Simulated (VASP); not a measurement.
# BN (P6_3/mmc) in VASP: notebook

Runs on BN. Level: PBEsol. Tasks: single point.

All numbers are computed with VASP 6.6.1; they aren't measurements. Logs are shortened: lines on timing, memory, paths and dates and some standing lists are left out, and cuts for length are marked.

## Step 1: Starting point

The structure is hexagonal, space group P6_3/mmc (No. 194). The conventional cell has a = 2.539 Å, b = 2.539 Å, c = 6.831 Å, α = 90.00°, β = 90.00°, γ = 120.00°. Around B (site symmetry -6m2) lie 3 N at 1.47 Å. N (site symmetry -6m2) is surrounded by 3 B at 1.47 Å.

## Step 2: Single point, PBEsol

The input, INCAR:

```
  ALGO = Normal
  EDIFF = 1E-7
  ENCUT = 520
  GGA = PS
  ISIF = 2
  ISMEAR = 0
  LASPH = T
  LCHARG = F
  LREAL = F
  LWAVE = F
  NBANDS = 16
  NELM = 100
  PREC = Accurate
  SIGMA = 0.05
```

The input, KPOINTS:

```
k-points
0
Gamma
  12 12 4
```

The input, POSCAR:

```
BN
1.0
    2.5386592578      0.0000000000      0.0000000000
   -1.2693296289      2.1985434088      0.0000000000
    0.0000000000      0.0000000000      6.8306492347
B N
2 2
Direct
    0.3333333333      0.6666666667      0.2500000000
    0.6666666667      0.3333333333      0.7500000000
    0.3333333333      0.6666666667      0.7500000000
    0.6666666667      0.3333333333      0.2500000000
```

Potentials or basis: VASP PAW PBE potentials, release 64 (B, N).

Command:

```bash
$ cat potpaw_PBE.64/B/POTCAR potpaw_PBE.64/N/POTCAR > POTCAR
$ mpirun -np 1 vasp_std > vasp.out
```

OUTCAR:

```text
EDIFF = 1E-7
   ENCUT = 520
   GGA = PS
   ISIF = 2
   ISMEAR = 0
   LASPH = T
   LREAL = F
   NELM = 100
   PREC = Accurate

 ion  position               nearest neighbor table
   1  0.333  0.667  0.250-   4 1.47   4 1.47   4 1.47
   2  0.667  0.333  0.750-   3 1.47   3 1.47   3 1.47
   3  0.333  0.667  0.750-   2 1.47   2 1.47   2 1.47
   4  0.667  0.333  0.250-   1 1.47   1 1.47   1 1.47

  LATTYP: Found a hexagonal cell.
 ALAT       =     2.5386592578
 C/A-ratio  =     2.6906522463

  Lattice vectors:

 A1 = (   2.5386592578,   0.0000000000,   0.0000000000)
 A2 = (  -1.2693296289,   2.1985434088,   0.0000000000)
 A3 = (   0.0000000000,   0.0000000000,   6.8306492347)

Analysis of symmetry for initial positions (statically):
=====================================================================
 Subroutine PRICEL returns:
 Original cell was already a primitive cell.

 Routine SETGRP: Setting up the symmetry group for a
 hexagonal supercell.

 Subroutine GETGRP returns: Found 24 space group operations
 (whereof 12 operations were pure point group operations)
 out of a pool of 24 trial point group operations.

The static configuration has the point symmetry D_3d.
 The point group associated with its full space group is D_6h.

Analysis of symmetry for dynamics (positions and initial velocities):
=====================================================================
 Subroutine PRICEL returns:
 Original cell was already a primitive cell.

 Routine SETGRP: Setting up the symmetry group for a
 hexagonal supercell.

 Subroutine GETGRP returns: Found 24 space group operations
 (whereof 12 operations were pure point group operations)
 out of a pool of 24 trial point group operations.

The dynamic configuration has the point symmetry D_3d.
 The point group associated with its full space group is D_6h.

 Subroutine INISYM returns: Found 24 space group operations
 (whereof 12 operations are pure point group operations),
 and found     1 'primitive' translations

----------------------------------------------------------------------------------------

                                     Primitive cell

  volume of cell :      38.1243

  direct lattice vectors                    reciprocal lattice vectors
     2.538659258  0.000000000  0.000000000     0.393908713  0.227423301  0.000000000
    -1.269329629  2.198543409  0.000000000     0.000000000  0.454846603  0.000000000
     0.000000000  0.000000000  6.830649235     0.000000000  0.000000000  0.146398968

  length of vectors
     2.538659258  2.538659258  6.830649235     0.454846603  0.454846603  0.146398968

  position of ions in fractional coordinates (direct lattice)
     0.333333333  0.666666667  0.250000000
     0.666666667  0.333333333  0.750000000
     0.333333333  0.666666667  0.750000000
     0.666666667  0.333333333  0.250000000

  ion indices of the primitive-cell ions
   primitive index   ion index
                 1           1
                 2           2
                 3           3
                 4           4

----------------------------------------------------------------------------------------

 KPOINTS: k-points

Automatic generation of k-mesh.
 Grid dimensions read from file:
 generate k-points for:   12   12    4

 Generating k-lattice:

  Cartesian coordinates                     Fractional coordinates (reciprocal lattice)
     0.032825726  0.018951942  0.000000000     0.083333333  0.000000000  0.000000000
     0.000000000  0.037903884  0.000000000     0.000000000  0.083333333  0.000000000
     0.000000000  0.000000000  0.036599742     0.000000000  0.000000000  0.250000000

  Length of vectors
     0.037903884  0.037903884  0.036599742

  Shift w.r.t. Gamma in fractional coordinates (k-lattice)
     0.000000000  0.000000000  0.000000000

 Subroutine IBZKPT returns following result:
 ===========================================

 Found     57 irreducible k-points:

 Following reciprocal coordinates:
            Coordinates               Weight
  0.000000  0.000000  0.000000      1.000000
  0.083333  0.000000  0.000000      6.000000
  0.166667  0.000000  0.000000      6.000000
  0.250000  0.000000  0.000000      6.000000
  0.333333  0.000000  0.000000      6.000000
  0.416667 -0.000000  0.000000      6.000000
[... 16 lines left out ...]
  0.250000  0.000000  0.250000     12.000000
  0.333333  0.000000  0.250000     12.000000
 [... further k-points ...]
   k-points           NKPTS =     57   k-points in BZ     NKDIM =     57   number of bands    NBANDS=     16
   number of dos      NEDOS =    301   number of ions     NIONS =      4
   total plane-waves  NPLWV =  21600
   dimension x,y,z NGX =    20 NGY =   20 NGZ =   54
   dimension x,y,z NGXF=    40 NGYF=   40 NGZF=  108
   ions per type =               2   2
   NGX,Y,Z   is equivalent  to a cutoff of  13.10, 13.10, 13.14 a.u.
   NGXF,Y,Z  is equivalent  to a cutoff of  26.19, 26.19, 26.29 a.u.
 SYSTEM =  unknown system
   PREC   = accura    normal or accurate (medium, high low for compatibility)
   ISTART =      0    job   : 0-new  1-cont  2-samecut
   ICHARG =      2    charge: 1-file 2-atom 10-const
   ISPIN  =      1    spin polarized calculation?
   LNONCOLLINEAR =      F non collinear calculations
   LSORBIT =      F    spin-orbit coupling
   LASPH  =      T    aspherical Exc in radial PAW
   ENCUT  =  520.0 eV  38.22 Ry    6.18 a.u.   4.72  4.72 12.70*2*pi/ulx,y,z
   NELM   =    100;   NELMIN=  2; NELMDL= -5     # of ELM steps
   EDIFF  = 0.1E-06   stopping-criterion for ELM
   LREAL  =      F    real-space projection
   EDIFFG = 0.1E-05   stopping-criterion for IOM
   NSW    =      0    number of steps for IOM
   IBRION =     -1    ionic relax: 0-MD 1-quasi-New 2-CG
   NFREE  =      0    steps in history (QN), initial steepest desc. (CG)
   ISIF   =      2    stress and relaxation
   ISYM   =      2    0-nonsym 1-usesym 2-fastsym
   POTIM  = 0.5000    time-step for ionic-motion
   TEBEG  =    0.0;   TEEND  =   0.0 temperature during run
   PSTRESS=    0.0 pullay stress
   NELECT =      16.0000    total number of electrons
   NUPDOWN=      -1.0000    fix difference up-down
   EMIN   =  10.00;   EMAX   =-10.00  energy-range for DOS
   EFERMI =   0.00;   METHOD = LEGACY
   ISMEAR =     0;   SIGMA  =   0.05  broadening in eV -4-tet -1-fermi 0-gaus
   EFERMI_NEDOS =   21; number of points for ismear=-14 and -15
   IALGO  =     38    algorithm
   IMIX   =      4    mixing-type and parameters
     AMIX     =   0.40;   BMIX     =  1.00
     AMIX_MAG =   1.60;   BMIX_MAG =  1.00
  volume/ion in A,a.u.               =       9.53        64.32
  Fermi-wavevector in a.u.,A,eV,Ry     =   1.225691  2.316220 20.440284  1.502319
  Thomas-Fermi vector in A             =   2.360720
   LORBIT       =      0    0 simple, 1 ext, 2 COOP (PROOUT), +10 PAW based schemes
   GGA     = PS    functional components
   LHFCALC =     F    Hartree Fock is set to
   AEXX    =    0.0000 exact exchange contribution
   IVDW    =     0    specifies the selected vdW correction
   LEPSILON=     F    determine dielectric tensor
   LRPA    =     F    only Hartree local field effects (RPA)
 non-spin polarized calculation
 Gauss-broadening in eV      SIGMA  =   0.05
  energy-cutoff  :      520.00
  volume of cell :       38.12
 maximum number of plane-waves:      1058
 NGX is ok and might be reduce to    20

 number of electron      16.0000003 magnetization

 Free energy of the ion-electron system (eV)
  ---------------------------------------------------
  ext. energy  EPLUGINS =         0.00000000
  ---------------------------------------------------
  free energy    TOTEN  =       -36.52966660 eV

  energy without entropy =      -36.52966660  energy(sigma->0) =      -36.52966660

 E-fermi :   2.0136     XC(G=0): -10.0302

 val. band max:        1.7962547614   @ k =   0.3333   0.3333   0.5000
 cond. band min:       5.9428138116   @ k =   0.5000   0.0000   0.0000
 fundamental gap:      4.1465590502
 Fermi energy:         2.0136015979

 k-point     1 :       0.0000    0.0000    0.0000
  band No.  band energies     occupation
      1     -15.6950      2.00000
      2     -15.4472      2.00000
      3      -4.1746      2.00000
      4      -2.2496      2.00000
      5       0.4440      2.00000
      6       0.4440      2.00000
[... 8 lines left out ...]
     15      13.1946      0.00000
     16      14.2894      0.00000

 k-point     2 :       0.0833    0.0000    0.0000
  band No.  band energies     occupation
      1     -15.5629      2.00000
      2     -15.3191      2.00000
      3      -3.9935      2.00000
      4      -2.0864      2.00000
      5      -0.1060      2.00000
      6      -0.0814      2.00000
[... 8 lines left out ...]
     15      13.7607      0.00000
     16      13.8181      0.00000

 k-point     3 :       0.1667    0.0000    0.0000
  band No.  band energies     occupation
      1     -15.1736      2.00000
      2     -14.9419      2.00000
      3      -3.4567      2.00000
      4      -1.6066      2.00000
      5      -1.4966      2.00000
      6      -1.4668      2.00000
[... 8 lines left out ...]
     15      15.0954      0.00000
     16      15.1937      0.00000

 k-point     4 :       0.2500    0.0000    0.0000
  band No.  band energies     occupation
      1     -14.5537      2.00000
      2     -14.3433      2.00000
      3      -3.2563      2.00000
      4      -3.2081      2.00000
      5      -2.5890      2.00000
      6      -1.1281      2.00000
[... 8 lines left out ...]
     15      16.3540      0.00000
     16      17.2809      0.00000
[... 324 lines left out ...]
 k-point    22 :       0.1667    0.0000    0.2500
  band No.  band energies     occupation
      1     -15.1411      2.00000
      2     -14.9773      2.00000
      3      -3.2327      2.00000
      4      -1.9574      2.00000
      5      -1.4858      2.00000
      6      -1.4485      2.00000
[... 8 lines left out ...]
     15      15.1094      0.00000
     16      15.1788      0.00000

 k-point    23 :       0.2500    0.0000    0.2500
  band No.  band energies     occupation
      1     -14.5241      2.00000
      2     -14.3753      2.00000
      3      -3.2596      2.00000
      4      -3.2209      2.00000
      5      -2.3593      2.00000
      6      -1.1441      2.00000
[... 8 lines left out ...]
     15      17.2939      0.00000
     16      17.3635      0.00000

 k-point    24 :       0.3333    0.0000    0.2500
  band No.  band energies     occupation
      1     -13.7447      2.00000
      2     -13.6199      2.00000
      3      -4.9962      2.00000
      4      -4.9488      2.00000
      5      -1.7292      2.00000
      6      -1.6931      2.00000
[... 8 lines left out ...]
     15      17.8926      0.00000
     16      19.7271      0.00000

 [... further k-points ...]

------------------------ aborting loop because EDIFF is reached ----------------------------------------

  FORCE on cell =-STRESS in cart. coord.  units (eV):
  Direction    XX          YY          ZZ          XY          YZ          ZX
  --------------------------------------------------------------------------------------
  -------------------------------------------------------------------------------------
  Total       -3.0902825     -3.0902825      0.0408197     -0.0000000     -0.0000000     -0.0000000
  in kB     -129.8695448   -129.8695448      1.7154532     -0.0000000     -0.0000000     -0.0000000
  external PRESSURE =     -86.0078788 kB  Pullay stress =       0.0000000 kB

 VOLUME and BASIS-vectors are now :
 -----------------------------------------------------------------------------
  energy-cutoff  :      520.00
  volume of cell :       38.12
      direct lattice vectors                 reciprocal lattice vectors
     2.538659258  0.000000000  0.000000000     0.393908713  0.227423301  0.000000000
    -1.269329629  2.198543409  0.000000000     0.000000000  0.454846603  0.000000000
     0.000000000  0.000000000  6.830649235     0.000000000  0.000000000  0.146398968

 POSITION                                       TOTAL-FORCE (eV/Angst)
 -----------------------------------------------------------------------------------
     -0.00000      1.46570      1.70766         0.000000      0.000000      0.000000
      1.26933      0.73285      5.12299        -0.000000     -0.000000      0.000000
     -0.00000      1.46570      5.12299         0.000000     -0.000000      0.000000
      1.26933      0.73285      1.70766        -0.000000      0.000000      0.000000
 -----------------------------------------------------------------------------------
    total drift:                               -0.000000      0.000000      0.000000

  FREE ENERGIE OF THE ION-ELECTRON SYSTEM (eV)
  ---------------------------------------------------
  free  energy   TOTEN  =       -36.5296665998 eV

  energy  without entropy=      -36.5296665998  energy(sigma->0) =      -36.52966660
```

It took 34 s on 1 thread of Intel Xeon Platinum 8488C (Sapphire Rapids), shared host; peak memory 0.17 GiB.

What came out:

- Free energy: -36.5297 eV
- Pressure: -8.6 GPa
- Band gap on the k mesh: 4.15 eV, indirect (least direct gap 4.49 eV)

Caveat: the PAW data sets were made with another functional, which shifts forces and pressure a little; this functional lacks dispersion, which binds the layers, so the pressure and a relaxed spacing across them are unreliable. A k mesh can miss the band edges.

## Step 3: Single point, PBEsol

This run uses another cell than the first one, of the same volume but with other edges.

The input, INCAR:

```
SYSTEM = BN
PREC = Accurate ; ENCUT = 520
EDIFF = 1E-6 ; ISMEAR = 0
SIGMA = 0.05 ; LREAL = .False.
LASPH = .True. ; NELM = 100
ALGO = Normal ; ISIF = 2
LWAVE = .False. ; LCHARG = .True.
GGA = PS ; LELF = .True.
LVHAR = .True. ; NBANDS = 16
```

The input, KPOINTS:

```
regular mesh
0
Gamma
  12 12 4
  0 0 0
```

The input, POSCAR:

```
BN
1.0
    2.3566824927      0.0000000000      0.0000000000
   -1.1783412464      2.0409469073      0.0000000000
    0.0000000000      0.0000000000      7.9262663035
B N
2 2
Direct
    0.3333333333      0.6666666667      0.2500000000
    0.6666666667      0.3333333333      0.7500000000
    0.3333333333      0.6666666667      0.7500000000
    0.6666666667      0.3333333333      0.2500000000
```

Potentials or basis: VASP PAW PBE potentials, release 64 (B, N).

Command:

```bash
$ cat potpaw_PBE.64/B/POTCAR potpaw_PBE.64/N/POTCAR > POTCAR
$ mpirun -np 1 vasp_std > vasp.out
```

It took 26 s on 1 thread of Intel Xeon Platinum 8488C (Sapphire Rapids), shared host; peak memory 0.16 GiB.

The run converged. Its results:

| Quantity | Value |
| --- | --- |
| Free energy | -35.5578 eV |
| Pressure | 47.9 GPa |
| Band gap on the k mesh | 4.20 eV, indirect (least direct gap 5.07 eV) |

Stress tensor (GPa, compression positive):
```
72.03  0.00  0.00
 0.00 72.03  0.00
 0.00  0.00 -0.45
```

Levels at points of the mesh, in eV from the valence-band top:
```
           k point  band 4  band 5  band 6  band 7  band 8  band 9  band 10  band 11  band 12  band 13
(0.00, 0.00, 0.00)   -5.93   -1.06   -1.06   -1.06   -1.06    4.20     8.07    11.84    13.12    13.12
(0.50, 0.00, 0.00)   -9.64   -4.40   -4.40   -1.27   -0.96    4.76     5.38    11.02    11.95    12.74
(0.00, 0.00, 0.50)   -6.33   -1.06   -1.06   -1.06   -1.06    5.72     5.72    13.13    13.13    13.13
(0.50, 0.00, 0.50)   -9.65   -4.40   -4.40   -1.12   -1.12    5.03     5.03    11.59    11.59    13.64
```

Caveat: the pressure on the cell as given is tens of GPa; the PAW data sets were made with another functional, which shifts forces and pressure a little; this functional lacks dispersion, which binds the layers, so the pressure and a relaxed spacing across them are unreliable. A hybrid or GW would open this gap; PBEsol tends to underestimate it.
